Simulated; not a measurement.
Crystal: Mg3Mn.

```
Mn Mg
1.0
     4.73295    0.00000    0.00000
     0.00000    4.72515    0.00000
    -2.07674    0.00000    8.41989
Mn Mg
2 6
Direct
  0.36272 0.25000 0.19475
  0.63728 0.75000 0.80525
  0.76543 0.25000 0.99442
  0.23458 0.75000 0.00558
  0.54099 0.25000 0.61894
  0.45901 0.75000 0.38105
  0.94261 0.25000 0.36592
  0.05739 0.75000 0.63408
```

The cell comes from a database or a generator and needn't be the stable form of this composition.

- Program: an electronic-structure code
- Task: single point
- Functional: PBE
- Potentials or basis: built-in PAW
- Cutoff: 420 eV (not typed: the program's choice for these potentials)
- k mesh: 6 × 6 × 3
- Occupations: fermi-dirac, width 0.05 eV
- Spin: collinear spin, ferromagnetic start
- Starting moments: [4.0, 4.0, 0.0, 0.0, 0.0, 0.0, 0.0, 0.0] μB

On this cell: pressure -0.4 GPa; largest force 0.109 eV/Å; net moment 7.30 μB per cell; site moments Mn +3.65; Mg -0.04, -0.05, -0.02 μB; band gap on the k mesh none (metal or under the smearing width).

The same run follows on a disturbed copy (atoms moved at random, drawn with an rms of 0.05 Å):

```
CELL_PARAMETERS angstrom
4.73295 0.00000 0.00000
0.00000 4.72515 0.00000
-2.07674 0.00000 8.41989
ATOMIC_POSITIONS crystal
Mn 0.36568 0.25473 0.19240
Mn 0.64494 0.75369 0.80659
Mg 0.76899 0.24695 0.99996
Mg 0.22893 0.75203 0.00819
Mg 0.54951 0.25115 0.62245
Mg 0.46365 0.75689 0.38868
Mg 0.94641 0.25666 0.36127
Mg 0.05358 0.75235 0.63585
```

**Question.** What changes?

**Answer.** The energy (extrapolated to zero smearing) moves by +3.9 meV/atom; pressure -0.3 GPa; largest force 0.299 eV/Å; net moment 7.27 μB per cell; site moments Mn +3.64, +3.63; Mg -0.04, -0.05, -0.02 μB; band gap on the k mesh none (metal or under the smearing width).

Forces in eV/Å, atoms in the order of the input:
```
Mn  -0.020 -0.016  0.147
Mn  -0.256 -0.085  0.061
Mg  -0.029  0.075 -0.212
Mg   0.167  0.011  0.006
Mg   0.028  0.067 -0.085
Mg  -0.096 -0.055 -0.089
Mg  -0.083 -0.003  0.246
Mg   0.290  0.006 -0.074
```

Stress tensor (GPa, compression positive):
```
 0.14 -0.04  0.05
-0.04 -0.68  0.09
 0.05  0.09 -0.50
```

Cost: of two timed runs behind this (PBE single point; inputs of 8 atoms), the shorter took 14 s of wall time and the longer 63 s, on 4 threads of Arm Neoverse V2. Launch command: `dft run input.yaml --threads 4 --pin off --max-ram 10240MiB --backend cpu --events-out ev --progress --plain --runs-dir out`. The hosts were shared, so the times are rough. The program was a development build.
